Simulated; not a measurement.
RuN2: competing structures

Computed with DFT PBE, scalar-relativistic, plane waves, PAW. All cells share a 420 eV cutoff and Γ-centred k meshes spaced at most 0.3 Å⁻¹ (0.19 for metals, 2π included).

All energies are static (0 K, no zero-point motion). Larger cells and other orderings weren't all tried, so the list isn't exhaustive. For metals, differences of a few meV/atom aren't resolved. Weakly bound directions are ill-defined at this level, which has no dispersion term (RuN2 P6_3/mmc, RuN2 R-3m). No run is spin-polarised.

| # | started from | space group | atoms | V (Å³/atom) | ΔE (meV/atom) | gap on mesh (eV) |
| --- | --- | --- | --- | --- | --- | --- |
| 1 | database cell | Pnnm (No. 58) | 6 | 9.1 | 0 | 0.00 |
| 2 | sites of a reported SiS2 cell, changed | Fd-3m (No. 227) | 6 | 24.3 | 396 | 0.00 |
| 3 | fluorite type | Fm-3m (No. 225) | 3 | 9.4 | 712 | 0.00 |
| 4 | sites of a reported MgGa2 cell, changed | P6_3/mmc (No. 194) | 6 | 16.0 | 720 | 0.00 |
| 5 | cadmium chloride type | R-3m (No. 166) | 3 | 13.1 | 867 | 0.00 |

The lowest structure: Space group Pnnm (No. 58), orthorhombic, a = 4.095 Å, b = 4.908 Å, c = 2.717 Å. Ru is coordinated by 6 N at 2.07–2.11 Å; around N lie 1 N at 1.34 Å. Its energy against the elements is 0.38 eV/atom, so it is unstable even against them. Formation energies are uncorrected and refer to the lowest elemental structures computed at the same level (N₂ as a molecule).

Space group Pnnm (No. 58). a = 4.095 Å, b = 4.908 Å, c = 2.717 Å, α = 90.00°, β = 90.00°, γ = 90.00°
```tsv
atom	site	symmetry	x	y	z
Ru	2a	..2/m	0.0000	0.0000	0.0000
N	4g	..m	0.3783	0.9085	0.5000
```

The second: Space group Fd-3m (No. 227), cubic, a = 8.357 Å. Around Ru lie 4 N at 1.81 Å; N is coordinated by 2 Ru at 1.81 Å.

Time and hardware: 10 of the runs behind this (inputs of 2 to 6 atoms) took 4 s to 11 min of wall time each (median 62 s), on 1 to 4 threads of Arm Neoverse V1 or Intel Xeon at 2.5 GHz (Skylake/Cascade Lake), where recorded. For example: PBE relaxation (2 atoms), 25 s on one thread; PBE cell relaxation (7 runs, 2 to 6 atoms), 22 s to 11 min each on 1 to 2 threads. This isn't a like-for-like benchmark. Some hosts were shared, so the times are rough. The program was a development build.
